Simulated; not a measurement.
The system is Ca2AsI.

```
I As Ca
1.0
     2.19850    1.26930    7.43000
    -2.19850    1.26930    7.43000
     0.00000   -2.53861    7.43000
I As Ca
1 1 2
Direct
  0.00000 0.00000 0.00000
  0.50000 0.50000 0.50000
  0.76870 0.76870 0.76870
  0.23130 0.23130 0.23130
```

Base run:

- Program: an electronic-structure code
- Functional: PBE0
- Potentials or basis: built-in PAW
- Cutoff: 420 eV (not typed: the program's choice for these potentials)
- k mesh: 4 × 4 × 4
- Occupations: fermi-dirac, width 0.05 eV
- Spin: no spin polarisation

Its results: band gap on the k mesh 2.93 eV, indirect (least direct gap 3.31 eV); pressure 0.1 GPa; largest force 0.070 eV/Å.

Task: After a change of settings the same cell gave: band gap on the k mesh 1.45 eV, indirect (least direct gap 1.75 eV); pressure -3.0 GPa; largest force 0.117 eV/Å. Which change was it?
A. functional from PBE0 to LDA
B. functional from PBE0 to PBEsol
C. functional from PBE0 to r2SCAN0; cutoff from 420 eV (not typed: the program's choice for these potentials) to 500 eV (not typed: the program's choice for these potentials)
D. functional from PBE0 to r2SCAN; cutoff from 420 eV (not typed: the program's choice for these potentials) to 500 eV (not typed: the program's choice for these potentials)

Result: A.

PBE0 gives the wider gap, since exact exchange removes part of the self-interaction.

Caveats: spin-orbit coupling is left out, which moves the levels of the heavy elements; the PAW data sets come from PBE, with cores solved anew for the run's functional, which leaves a small shift of forces and pressure; the thresholds are loose for stress (some runs).

Run times: 6 timed runs behind this (inputs of 4 atoms) took 8.4 s to 11 min of wall time each (median 4.1 min), on 2 threads of Arm Neoverse V2. Of these: PBEsol band structure, 8.4 s; LDA band structure, 13 s; r2SCAN band structure, 15 s; PBE0 band structure, 8 min; r2SCAN0 band structure, 11 min. Each time covers all that its run computed. The hosts were shared with other jobs. The program was a development build.
